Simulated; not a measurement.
## TiGeSb as a strained film

Theory: DFT PBEsol, scalar-relativistic, plane waves, PAW. Settings: 420 eV cutoff, 10×10×6 k-mesh, Gaussian smearing of 0.10 eV, no spin polarisation.

Starting point, cell and atoms relaxed:

```yaml
crystal:
  lattice:
    - [3.67434, 0.00000, 0.00000]
    - [0.00000, 3.67434, 0.00000]
    - [0.00000, 0.00000, 8.14575]
  atoms:
    - { symbol: Ti, position: [0.50000, 0.00000, 0.24761] }
    - { symbol: Ti, position: [0.00000, 0.50000, 0.75239] }
    - { symbol: Ge, position: [0.00000, 0.00000, 0.00000] }
    - { symbol: Ge, position: [0.50000, 0.50000, 0.00000] }
    - { symbol: Sb, position: [0.50000, 0.00000, 0.61620] }
    - { symbol: Sb, position: [0.00000, 0.50000, 0.38380] }
```

The a-b plane is strained alike in both directions, as on a substrate, while c and the atoms relax within the symmetry that the strain leaves. Stress is positive in compression; energies are free energies at the smearing used, per atom. In a metal the modulus and the response of c depend on the k mesh and the smearing, and in simple metals such as Al they can be off by tens of per cent.

| strain (%) | c (Å) | σ in plane (GPa) | ΔE (meV/atom) |
| --- | --- | --- | --- |
| -6.0 | 8.4391 | 19.77 | 124.69 |
| -4.0 | 8.3168 | 12.40 | 52.80 |
| -2.0 | 8.2259 | 5.67 | 12.52 |
| +0.0 | 8.1457 | 0.01 | 0.00 |
| +2.0 | 8.0721 | -4.65 | 11.06 |
| +4.0 | 7.9999 | -8.34 | 41.65 |
| +6.0 | 7.9223 | -11.12 | 87.69 |

Problem. Get the biaxial modulus twice, from the stresses and from the energies of the innermost pair.

Solution. From stress: M = −Δσ/Δε = (5.67 − (-4.65)) / 0.040 = 258 GPa. Two in-plane directions each store σε/2, so the energy density is Mε²: M = (mean ΔE)/(V ε²) = 11.79 meV / (18.329 Å³ × 0.020²) × 0.16022 GPa Å³/meV = 258 GPa. The two agree.

Problem. How well does Mε², with M from the stresses, predict the outermost points?

Solution. 106.3 meV predicted against 124.7 computed at -6.0 %; 106.3 meV predicted against 87.7 computed at +6.0 %. Compression costs more than stretching, the usual sign of bonds that stiffen as they shorten.

Problem. How does c respond, and up to what thickness can a film with 1 % or 2 % misfit stay coherent on a thick substrate?

Solution. c answers with ε_c = −0.47 ε. In an isotropic solid that ratio is 2ν/(1 − ν), so ν = r/(2 + r) = 0.19. A film of thickness h stores Mε²h per area, 25.8 mJ/m² per nm at 1 %. The Matthews–Blakeslee balance for pure edge misfit dislocations, h = b/(8πf(1 + ν)) × (ln(h/b) + 1), with b taken as the in-plane vector a = 3.67 Å, solved by iteration, gives 4.2 nm at f = 1 % and 1.5 nm at 2 %. This is an isotropic estimate in which the moduli cancel; the real Burgers vector, glide system, anisotropy and slow kinetics can shift it by a factor of a few, mostly upward.

Wall-clock times with 6 atoms in the input, where recorded: PBEsol single point, 31 s; PBEsol cell relaxation (6 runs), 2.5 to 3.5 min each. They ran on one thread of Arm Neoverse V1. Launch command: `dft run input.yaml --threads 1 --pin off --max-ram 2560MiB --backend cpu --events-out ev --progress --plain --runs-dir out`. Each time covers all that its run computed. The hosts were shared, and the program was a development build.
